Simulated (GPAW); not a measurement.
# YN (Fm-3m) in GPAW: notebook, part 2 of 3

GPAW 26.7.0.

**4. Relaxation of cell and atoms, PBEsol, target pressure 5 GPa, at which the enthalpy is minimised**

run.py

```python
from ase.filters import FrechetCellFilter
from ase.io import read, write
from ase.optimize import BFGS
from ase.units import GPa
from gpaw import GPAW, PW, setup_paths

setup_paths.insert(0, '.')

atoms = read('POSCAR')

calc = GPAW(mode=PW(800),
            xc='PBEsol',
            kpts={'size': (9, 9, 9), 'gamma': True},
            occupations={'name': 'fermi-dirac', 'width': 0.05},
            nbands=18,
            convergence={'density': 1e-05, 'forces': 0.0001},
            maxiter=150,
            txt='gpaw.txt')
atoms.calc = calc
opt = BFGS(FrechetCellFilter(atoms, scalar_pressure=5 * GPa), trajectory='relax.traj', logfile='-')
done = opt.run(fmax=0.02, steps=60)
calc.write('gs.gpw')
write('result.traj', atoms)
print('Converged:', done)
print('Cell:', atoms.cell.cellpar().round(4))
print('Volume:', round(atoms.get_volume(), 4))
print(atoms.get_scaled_positions().round(5))
```

POSCAR

```
YN
1.0
    0.0000000000      2.4385000000      2.4385000000
    2.4385000000      0.0000000000      2.4385000000
    2.4385000000      2.4385000000      0.0000000000
Y N
1 1
Direct
    0.0000000000      0.0000000000      0.0000000000
    0.5000000000      0.5000000000      0.5000000000
```

Potentials or basis: PAW data sets generated in the run's folder for this functional, pw.

On the command line:

```
gpaw-setup -f PBEsol N Y
OMP_NUM_THREADS=1 python run.py
```

gpaw.txt:

```text
__  _  _
 | _ |_)|_||  |
 |__||  | ||/\| - 26.7.0

Input parameters:
  mode=PW(ecut=800.0),
  convergence={'density': 1e-05, 'forces': 0.0001},
  kpts=MonkhorstPack(size=(9, 9, 9), gamma=True),
  maxiter=150,
  nbands=18,
  occupations=Occupations(name='fermi-dirac', width=0.05),
  xc=XC(name='PBEsol')

Diagonalizing LCAO Hamiltonian
Converting LCAO to pw mode

               N

       Y

Atoms  # Å, Bohr magnetons
|   | symbol |        x |        y |        z |    initial magnetic moments |
|---|--------|----------|----------|----------|-----------------------------|
| 0 |      Y | 0.000000 | 0.000000 | 0.000000 | ( 0.0000,  0.0000,  0.0000) |
| 1 |      N | 2.438500 | 2.438500 | 2.438500 | ( 0.0000,  0.0000,  0.0000) |

Unit cell  # Å
| periodic |        x |        y |        z |  lengths |    angles |
|----------|----------|----------|----------|----------|-----------|
|      yes | 0.000000 | 2.438500 | 2.438500 | 3.448560 | 60.000000 |
|      yes | 2.438500 | 0.000000 | 2.438500 | 3.448560 | 60.000000 |
|      yes | 2.438500 | 2.438500 | 0.000000 | 3.448560 | 60.000000 |

Number of symmetries: 48
Symmetry operations  # r_c * U_cc + t_c -> r_c
|    | kind |            matrix            |
|----|------|------------------------------|
|  0 |  σ   |  1, 0, 0,  1, 0,-1,  1,-1, 0 |
|  1 |  C2  |  1, 0, 0,  1,-1, 0,  1, 0,-1 |
|  2 |  E   |  1, 0, 0,  0, 1, 0,  0, 0, 1 |
|  3 |  σ   |  1, 0, 0,  0, 0, 1,  0, 1, 0 |
|  4 |  C4  |  1, 0,-1,  1, 0, 0,  1,-1, 0 |
|  5 |  S6  |  1, 0,-1,  1,-1, 0,  1, 0, 0 |
|  6 |  σ   |  1, 0,-1,  0, 1,-1,  0, 0,-1 |
|  7 |  C3  |  1, 0,-1,  0, 0,-1,  0, 1,-1 |
|  8 |  S6  |  1,-1, 0,  1, 0, 0,  1, 0,-1 |
[... 173 lines left out ...]
SCF iterations
|iter     | |      energy | eigst |  dens |force |
|---------|-|-------------|-------|-------|------|
|iter:   1| |  -19.406913 | -0.25 |       |      |
|iter:   2| |  -18.763451 | -2.16 | -0.83 |      |
|iter:   3| |  -17.472114 | -1.32 | -0.89 |      |
|iter:   4| |  -17.461928 | -2.73 | -1.49 |      |
|iter:   5| |  -17.462768 | -3.13 | -1.68 |      |
|iter:   6| |  -17.462192c| -4.70 | -2.63 |      |
|iter:   7| |  -17.462202c| -5.91 | -3.19 |      |
|iter:   8| |  -17.462205c| -7.22 | -3.80 |      |
|iter:   9| |  -17.462204c| -8.22c| -4.27 |      |
|iter:  10| |  -17.462204c| -9.23c| -5.36c|      |
|iter:  11| |  -17.462204c| -9.94c| -5.89c|-23.76c|

Converged in 11 steps
Energy contributions relative to reference atoms: (reference = -93513.408812)

Energy contributions:
  Kinetic:          13.379467
  Coulomb:         -13.743720
  Zero:             -0.207138
  External:          0.000000
  Xc:              -16.890553
  Entropy:          -0.000520
  Spinorbit:         0.000000
  ----------------------------
  Free energy:     -17.462464
  Extrapolated:    -17.462204
[... 26 lines left out ...]
Gap: 0.175 eV
Transition (v -> c):
  (s=0, k=0, n=7, [0.00, 0.00, 0.00]) -> (s=0, k=30, n=8, [0.44, 0.44, 0.00])
Direct/indirect transitions are different
Direct gap: 0.580 eV
Transition at: (s=0, k=30, n=7, [0.44, 0.44, 0.00])

Stress tensor  # eV/Ang^3
|         x |        y |         z |
|-----------|----------|-----------|
|  0.020084 | 0.000000 | -0.000000 |
|  0.000000 | 0.020084 |  0.000000 |
| -0.000000 | 0.000000 |  0.020084 |

Forces  # eV/Ang
|       x |       y |       z |
[... 274 lines left out ...]
| -0.000000 | -0.000000 |  0.003655 |

Forces  # eV/Ang
|       x |        y |       z |
|---------|----------|---------|
| 0.00000 | -0.00000 | 0.00000 |  # Y    0
| 0.00000 |  0.00000 | 0.00000 |  # N    1

Interpolating wave functions to new cell

               N

       Y

Atoms  # Å, Bohr magnetons
|   | symbol |         x |         y |        z |    initial magnetic moments |
|---|--------|-----------|-----------|----------|-----------------------------|
| 0 |      Y | -0.000000 | -0.000000 | 0.000000 | ( 0.0000,  0.0000,  0.0000) |
| 1 |      N |  2.399682 |  2.399682 | 2.399682 | ( 0.0000,  0.0000,  0.0000) |

Unit cell  # Å
| periodic |         x |         y |        z |  lengths |    angles |
|----------|-----------|-----------|----------|----------|-----------|
|      yes | -0.000000 |  2.399682 | 2.399682 | 3.393663 | 60.000000 |
|      yes |  2.399682 | -0.000000 | 2.399682 | 3.393663 | 60.000000 |
|      yes |  2.399682 |  2.399682 | 0.000000 | 3.393663 | 60.000000 |

Number of symmetries: 48
Symmetry operations  # r_c * U_cc + t_c -> r_c
|    | kind |            matrix            |
|----|------|------------------------------|
|  0 |  σ   |  1, 0, 0,  1, 0,-1,  1,-1, 0 |
|  1 |  C2  |  1, 0, 0,  1,-1, 0,  1, 0,-1 |
|  2 |  E   |  1, 0, 0,  0, 1, 0,  0, 0, 1 |
|  3 |  σ   |  1, 0, 0,  0, 0, 1,  0, 1, 0 |
|  4 |  C4  |  1, 0,-1,  1, 0, 0,  1,-1, 0 |
|  5 |  S6  |  1, 0,-1,  1,-1, 0,  1, 0, 0 |
|  6 |  σ   |  1, 0,-1,  0, 1,-1,  0, 0,-1 |
|  7 |  C3  |  1, 0,-1,  0, 0,-1,  0, 1,-1 |
|  8 |  S6  |  1,-1, 0,  1, 0, 0,  1, 0,-1 |
[... 173 lines left out ...]
SCF iterations
|iter     | |      energy | eigst |  dens |force |
|---------|-|-------------|-------|-------|------|
|iter:   1| |  -17.494825 | -1.02 |       |      |
|iter:   2| |  -17.484843 | -3.71 | -1.64 |      |
|iter:   3| |  -17.451082 | -2.93 | -1.70 |      |
|iter:   4| |  -17.450461 | -3.92 | -2.34 |      |
|iter:   5| |  -17.450811c| -5.29 | -3.01 |      |
|iter:   6| |  -17.450890c| -5.65 | -3.16 |      |
|iter:   7| |  -17.450891c| -7.67c| -4.43 |      |
|iter:   8| |  -17.450891c| -8.33c| -4.88 |      |
|iter:   9| |  -17.450891c| -9.31c| -6.03c|      |
|iter:  10| |  -17.450891c|-10.17c| -6.74c|-24.66c|

Converged in 10 steps
Energy contributions relative to reference atoms: (reference = -93513.408812)

Energy contributions:
  Kinetic:          18.888527
  Coulomb:         -18.087045
  Zero:             -0.232473
  External:          0.000000
  Xc:              -18.019513
  Entropy:          -0.000772
  Spinorbit:         0.000000
  ----------------------------
  Free energy:     -17.451277
  Extrapolated:    -17.450891
[... 33 lines left out ...]
Stress tensor  # eV/Ang^3
|         x |         y |         z |
|-----------|-----------|-----------|
| -0.033026 | -0.000000 | -0.000000 |
| -0.000000 | -0.033026 | -0.000000 |
| -0.000000 | -0.000000 | -0.033026 |

Forces  # eV/Ang
|        x |       y |        z |
|----------|---------|----------|
| -0.00000 | 0.00000 |  0.00000 |  # Y    0
|  0.00000 | 0.00000 | -0.00000 |  # N    1

Interpolating wave functions to new cell

               N

       Y

Atoms  # Å, Bohr magnetons
|   | symbol |         x |         y |        z |    initial magnetic moments |
|---|--------|-----------|-----------|----------|-----------------------------|
| 0 |      Y | -0.000000 | -0.000000 | 0.000000 | ( 0.0000,  0.0000,  0.0000) |
| 1 |      N |  2.400921 |  2.400921 | 2.400921 | ( 0.0000,  0.0000,  0.0000) |

Unit cell  # Å
| periodic |         x |         y |        z |  lengths |    angles |
|----------|-----------|-----------|----------|----------|-----------|
|      yes | -0.000000 |  2.400921 | 2.400921 | 3.395415 | 60.000000 |
|      yes |  2.400921 | -0.000000 | 2.400921 | 3.395415 | 60.000000 |
|      yes |  2.400921 |  2.400921 | 0.000000 | 3.395415 | 60.000000 |

Number of symmetries: 48
Symmetry operations  # r_c * U_cc + t_c -> r_c
|    | kind |            matrix            |
|----|------|------------------------------|
|  0 |  σ   |  1, 0, 0,  1, 0,-1,  1,-1, 0 |
|  1 |  C2  |  1, 0, 0,  1,-1, 0,  1, 0,-1 |
|  2 |  E   |  1, 0, 0,  0, 1, 0,  0, 0, 1 |
|  3 |  σ   |  1, 0, 0,  0, 0, 1,  0, 1, 0 |
|  4 |  C4  |  1, 0,-1,  1, 0, 0,  1,-1, 0 |
|  5 |  S6  |  1, 0,-1,  1,-1, 0,  1, 0, 0 |
|  6 |  σ   |  1, 0,-1,  0, 1,-1,  0, 0,-1 |
|  7 |  C3  |  1, 0,-1,  0, 0,-1,  0, 1,-1 |
|  8 |  S6  |  1,-1, 0,  1, 0, 0,  1, 0,-1 |
[... 173 lines left out ...]
SCF iterations
|iter     | |      energy | eigst |  dens |force |
|---------|-|-------------|-------|-------|------|
|iter:   1| |  -17.452528 | -3.62 |       |      |
|iter:   2| |  -17.452504 | -6.32 | -2.95 |      |
|iter:   3| |  -17.452428c| -5.57 | -3.01 |      |
|iter:   4| |  -17.452428c| -6.57 | -3.61 |      |
|iter:   5| |  -17.452428c| -7.95c| -4.16 |      |
|iter:   6| |  -17.452429c| -8.34c| -4.42 |      |
|iter:   7| |  -17.452429c| -9.17c| -5.70c|      |
|iter:   8| |  -17.452429c|-10.12c| -6.20c|-25.25c|

Converged in 8 steps
Energy contributions relative to reference atoms: (reference = -93513.408812)

Energy contributions:
  Kinetic:          18.703642
  Coulomb:         -17.941777
  Zero:             -0.231564
  External:          0.000000
  Xc:              -17.982348
  Entropy:          -0.000764
  Spinorbit:         0.000000
  ----------------------------
  Free energy:     -17.452811
  Extrapolated:    -17.452429
[... 33 lines left out ...]
Stress tensor  # eV/Ang^3
|         x |         y |         z |
|-----------|-----------|-----------|
| -0.031157 | -0.000000 |  0.000000 |
| -0.000000 | -0.031157 | -0.000000 |
|  0.000000 | -0.000000 | -0.031157 |

Forces  # eV/Ang
|       x |        y |        z |
|---------|----------|----------|
| 0.00000 | -0.00000 | -0.00000 |  # Y    0
| 0.00000 | -0.00000 | -0.00000 |  # N    1

# Writing to gs.gpw (mode='')
```

What came out:

```yaml
Free_energy: -17.4528 eV
Relaxed_volume: 13.84 Å³/atom
Relaxed_cell: a = 3.395 Å, b = 3.395 Å, c = 3.395 Å, α = 60.00°, β = 60.00°, γ = 60.00°
Space_group_after_relaxing_to_0.05_Å: Fm-3m (No. 225)
Energy_change_on_relaxing_the_enthalpy_is_what_falls: +4.9 meV/atom
Ionic_steps: 4
Pressure_after_relaxing: 5.0 GPa
Band_gap_on_the_k_mesh: 0.09 eV, indirect (least direct gap 0.45 eV)
```

Step by step:
| step | energy change (eV) | largest force (eV/Å) | pressure (GPa) | volume (Å³) |
| --- | --- | --- | --- | --- |
| 1 | 0.0000 | 0.0000 | -3.22 | 29.00 |
| 2 | -0.0043 | 0.0000 | -0.59 | 28.54 |
| 3 | 0.0113 | 0.0000 | 5.29 | 27.64 |
| 4 | 0.0098 | 0.0000 | 4.99 | 27.68 |

Final structure:
```xyz
2
Lattice="0.0000 2.4009 2.4009 2.4009 0.0000 2.4009 2.4009 2.4009 0.0000" Properties=species:S:1:pos:R:3 pbc="T T T"
Y     0.0000    0.0000    0.0000
N     2.4009    2.4009    2.4009
```

Levels at points of the mesh, in eV from the valence-band top:
```csv
k point,band 5,band 6,band 7,band 8,band 9,band 10,band 11,band 12
"(0.00, 0.00, 0.00)",-12.96,0.00,0.00,0.00,3.19,3.19,3.19,4.60
```

Caveat: the real-space grid changes only in steps as the cell moves; an odd mesh through Γ misses points on the zone boundary, where band edges often lie.

**5. Relaxation of cell and atoms, PBEsol, target pressure 10 GPa, at which the enthalpy is minimised**

run.py: that of step 4 with these lines changed.

```diff
@@ -19,3 +19,3 @@
 atoms.calc = calc
-opt = BFGS(FrechetCellFilter(atoms, scalar_pressure=5 * GPa), trajectory='relax.traj', logfile='-')
+opt = BFGS(FrechetCellFilter(atoms, scalar_pressure=10 * GPa), trajectory='relax.traj', logfile='-')
 done = opt.run(fmax=0.02, steps=60)
```

POSCAR is that of step 4.

Potentials or basis: PAW data sets generated in the run's folder for this functional, pw.

On the command line:

```
gpaw-setup -f PBEsol N Y
OMP_NUM_THREADS=1 python run.py
```

gpaw.txt:

```text
__  _  _
 | _ |_)|_||  |
 |__||  | ||/\| - 26.7.0

Input parameters:
  mode=PW(ecut=800.0),
  convergence={'density': 1e-05, 'forces': 0.0001},
  kpts=MonkhorstPack(size=(9, 9, 9), gamma=True),
  maxiter=150,
  nbands=18,
  occupations=Occupations(name='fermi-dirac', width=0.05),
  xc=XC(name='PBEsol')

Diagonalizing LCAO Hamiltonian
Converting LCAO to pw mode

               N

       Y

Atoms  # Å, Bohr magnetons
|   | symbol |        x |        y |        z |    initial magnetic moments |
|---|--------|----------|----------|----------|-----------------------------|
| 0 |      Y | 0.000000 | 0.000000 | 0.000000 | ( 0.0000,  0.0000,  0.0000) |
| 1 |      N | 2.438500 | 2.438500 | 2.438500 | ( 0.0000,  0.0000,  0.0000) |

Unit cell  # Å
| periodic |        x |        y |        z |  lengths |    angles |
|----------|----------|----------|----------|----------|-----------|
|      yes | 0.000000 | 2.438500 | 2.438500 | 3.448560 | 60.000000 |
|      yes | 2.438500 | 0.000000 | 2.438500 | 3.448560 | 60.000000 |
|      yes | 2.438500 | 2.438500 | 0.000000 | 3.448560 | 60.000000 |

Number of symmetries: 48
Symmetry operations  # r_c * U_cc + t_c -> r_c
|    | kind |            matrix            |
|----|------|------------------------------|
|  0 |  σ   |  1, 0, 0,  1, 0,-1,  1,-1, 0 |
|  1 |  C2  |  1, 0, 0,  1,-1, 0,  1, 0,-1 |
|  2 |  E   |  1, 0, 0,  0, 1, 0,  0, 0, 1 |
|  3 |  σ   |  1, 0, 0,  0, 0, 1,  0, 1, 0 |
|  4 |  C4  |  1, 0,-1,  1, 0, 0,  1,-1, 0 |
|  5 |  S6  |  1, 0,-1,  1,-1, 0,  1, 0, 0 |
|  6 |  σ   |  1, 0,-1,  0, 1,-1,  0, 0,-1 |
|  7 |  C3  |  1, 0,-1,  0, 0,-1,  0, 1,-1 |
|  8 |  S6  |  1,-1, 0,  1, 0, 0,  1, 0,-1 |
[... 213 lines left out ...]
|          4 |        -4.478 |     2.000 |
|          5 |         8.368 |     1.594 |
[... 8 lines left out ...]
|         14 |        19.134 |     0.000 |
|         15 |        31.813 |     0.000 |
|        ... |               |           |
|         17 |        31.813 |     0.000 |

Gap: 0.175 eV
Transition (v -> c):
  (s=0, k=0, n=7, [0.00, 0.00, 0.00]) -> (s=0, k=30, n=8, [0.44, 0.44, 0.00])
Direct/indirect transitions are different
Direct gap: 0.580 eV
Transition at: (s=0, k=30, n=7, [0.44, 0.44, 0.00])

Stress tensor  # eV/Ang^3
|         x |        y |         z |
|-----------|----------|-----------|
|  0.020084 | 0.000000 | -0.000000 |
|  0.000000 | 0.020084 |  0.000000 |
[... 317 lines left out ...]
|  7 |  C3  |  1, 0,-1,  0, 0,-1,  0, 1,-1 |
|  8 |  S6  |  1,-1, 0,  1, 0, 0,  1, 0,-1 |
[... 209 lines left out ...]
|          1 |       -10.778 |     2.000 |
|          2 |       -10.778 |     2.000 |
|          3 |       -10.778 |     2.000 |
|          4 |        -3.858 |     2.000 |
|          5 |         9.164 |     0.906 |
|          6 |         9.164 |     0.906 |
|          7 |         9.164 |     0.906 |
|          8 |        12.389 |     0.000 |
|          9 |        12.389 |     0.000 |
|         10 |        12.389 |     0.000 |
|         11 |        14.043 |     0.000 |
|         12 |        14.609 |     0.000 |
|        ... |               |           |
|         17 |        34.036 |     0.000 |

No gap
No difference between direct/indirect transitions

Stress tensor  # eV/Ang^3
|         x |         y |         z |
|-----------|-----------|-----------|
| -0.066900 |  0.000000 | -0.000000 |
|  0.000000 | -0.066900 | -0.000000 |
| -0.000000 | -0.000000 | -0.066900 |

Forces  # eV/Ang
|        x |       y |        z |
|----------|---------|----------|
| -0.00000 | 0.00000 | -0.00000 |  # Y    0
|  0.00000 | 0.00000 |  0.00000 |  # N    1

Interpolating wave functions to new cell

               N

       Y

Atoms  # Å, Bohr magnetons
|   | symbol |         x |        y |         z |    initial magnetic moments |
|---|--------|-----------|----------|-----------|-----------------------------|
| 0 |      Y | -0.000000 | 0.000000 | -0.000000 | ( 0.0000,  0.0000,  0.0000) |
| 1 |      N |  2.381419 | 2.381419 |  2.381419 | ( 0.0000,  0.0000,  0.0000) |

Unit cell  # Å
| periodic |         x |         y |        z |  lengths |    angles |
|----------|-----------|-----------|----------|----------|-----------|
|      yes | -0.000000 |  2.381419 | 2.381419 | 3.367835 | 60.000000 |
|      yes |  2.381419 | -0.000000 | 2.381419 | 3.367835 | 60.000000 |
|      yes |  2.381419 |  2.381419 | 0.000000 | 3.367835 | 60.000000 |

Number of symmetries: 48
Symmetry operations  # r_c * U_cc + t_c -> r_c
|    | kind |            matrix            |
|----|------|------------------------------|
|  0 |  σ   |  1, 0, 0,  1, 0,-1,  1,-1, 0 |
|  1 |  C2  |  1, 0, 0,  1,-1, 0,  1, 0,-1 |
|  2 |  E   |  1, 0, 0,  0, 1, 0,  0, 0, 1 |
|  3 |  σ   |  1, 0, 0,  0, 0, 1,  0, 1, 0 |
|  4 |  C4  |  1, 0,-1,  1, 0, 0,  1,-1, 0 |
|  5 |  S6  |  1, 0,-1,  1,-1, 0,  1, 0, 0 |
|  6 |  σ   |  1, 0,-1,  0, 1,-1,  0, 0,-1 |
|  7 |  C3  |  1, 0,-1,  0, 0,-1,  0, 1,-1 |
|  8 |  S6  |  1,-1, 0,  1, 0, 0,  1, 0,-1 |
[... 207 lines left out ...]
|          1 |       -10.835 |     2.000 |
|          2 |       -10.835 |     2.000 |
|          3 |       -10.835 |     2.000 |
|          4 |        -3.889 |     2.000 |
|          5 |         9.126 |     0.947 |
|          6 |         9.126 |     0.947 |
|          7 |         9.126 |     0.947 |
|          8 |        12.346 |     0.000 |
|          9 |        12.346 |     0.000 |
|         10 |        12.346 |     0.000 |
|         11 |        13.969 |     0.000 |
|         12 |        14.556 |     0.000 |
|        ... |               |           |
|         17 |        33.929 |     0.000 |

No gap
No difference between direct/indirect transitions

Stress tensor  # eV/Ang^3
|         x |         y |         z |
|-----------|-----------|-----------|
| -0.062213 |  0.000000 | -0.000000 |
|  0.000000 | -0.062213 | -0.000000 |
| -0.000000 | -0.000000 | -0.062213 |

Forces  # eV/Ang
|        x |       y |        z |
|----------|---------|----------|
|  0.00000 | 0.00000 | -0.00000 |  # Y    0
| -0.00000 | 0.00000 | -0.00000 |  # N    1

# Writing to gs.gpw (mode='')
```

What came out:

| Item | Value |
| --- | --- |
| Free energy | -17.4198 eV |
| Relaxed volume | 13.51 Å³/atom |
| Relaxed cell | a = 3.368 Å, b = 3.368 Å, c = 3.368 Å, α = 60.00°, β = 60.00°, γ = 60.00° |
| Space group after relaxing (to 0.05 Å) | Fm-3m (No. 225) |
| Energy change on relaxing (the enthalpy is what falls) | +21.4 meV/atom |
| Ionic steps | 4 |
| Pressure after relaxing | 10.0 GPa |
| Band gap on the k mesh | none (metal or under the smearing width) |

The path:
```csv
step,energy change (eV),largest force (eV/Å),pressure (GPa),volume (Å³)
1,0.0000,0.0000,-3.22,29.00
2,-0.0030,0.0000,1.10,28.27
3,0.0492,0.0000,10.72,26.92
4,0.0428,0.0000,9.97,27.01
```

Final structure:
```
CELL_PARAMETERS angstrom
0.00000 2.38142 2.38142
2.38142 0.00000 2.38142
2.38142 2.38142 0.00000
ATOMIC_POSITIONS crystal
Y 0.00000 0.00000 0.00000
N 0.50000 0.50000 0.50000
```

Levels at points of the mesh, in eV from the Fermi level:
```
           k point  band 5  band 6  band 7  band 8  band 9  band 10  band 11  band 12
(0.00, 0.00, 0.00)  -13.01    0.01    0.01    0.01    3.23     3.23     3.23     4.85
```

Caveat: the real-space grid changes only in steps as the cell moves.

**6. Relaxation of cell and atoms, PBEsol, target pressure 20 GPa, at which the enthalpy is minimised**

run.py: that of step 5 with these lines changed.

```diff
@@ -19,3 +19,3 @@
 atoms.calc = calc
-opt = BFGS(FrechetCellFilter(atoms, scalar_pressure=10 * GPa), trajectory='relax.traj', logfile='-')
+opt = BFGS(FrechetCellFilter(atoms, scalar_pressure=20 * GPa), trajectory='relax.traj', logfile='-')
 done = opt.run(fmax=0.02, steps=60)
```

POSCAR is that of step 5.

Potentials or basis: PAW data sets generated in the run's folder for this functional, pw.

On the command line:

```
gpaw-setup -f PBEsol N Y
OMP_NUM_THREADS=1 python run.py
```

Results (log left out):

```yaml
Free_energy: -17.3122 eV
Relaxed_volume: 12.94 Å³/atom
Relaxed_cell: a = 3.320 Å, b = 3.320 Å, c = 3.320 Å, α = 60.00°, β = 60.00°, γ = 60.00°
Space_group_after_relaxing_to_0.05_Å: Fm-3m (No. 225)
Energy_change_on_relaxing_the_enthalpy_is_what_falls: +75.3 meV/atom
Ionic_steps: 4
Pressure_after_relaxing: 19.9 GPa
Band_gap_on_the_k_mesh: none (metal or under the smearing width)
```

Step by step:
```tsv
step	energy change (eV)	largest force (eV/Å)	pressure (GPa)	volume (Å³)
1	0.0000	0.0000	-3.22	29.00
2	0.0083	0.0000	4.69	27.72
3	0.1782	0.0000	21.92	25.67
4	0.1505	0.0000	19.88	25.88
```

Final structure:
```
CELL_PARAMETERS angstrom
0.00000 2.34774 2.34774
2.34774 0.00000 2.34774
2.34774 2.34774 0.00000
ATOMIC_POSITIONS crystal
Y 0.00000 0.00000 0.00000
N 0.50000 0.50000 0.50000
```

Levels at points of the mesh, in eV from the Fermi level:
```tsv
k point	band 4	band 5	band 6	band 7	band 8	band 9	band 10	band 11	band 12	band 13
(0.00, 0.00, 0.00)	-19.68	-13.05	0.06	0.06	0.06	3.34	3.34	3.34	5.34	5.66
```

Caveat: the real-space grid changes only in steps as the cell moves.

(Continued in part 3 of 3.)
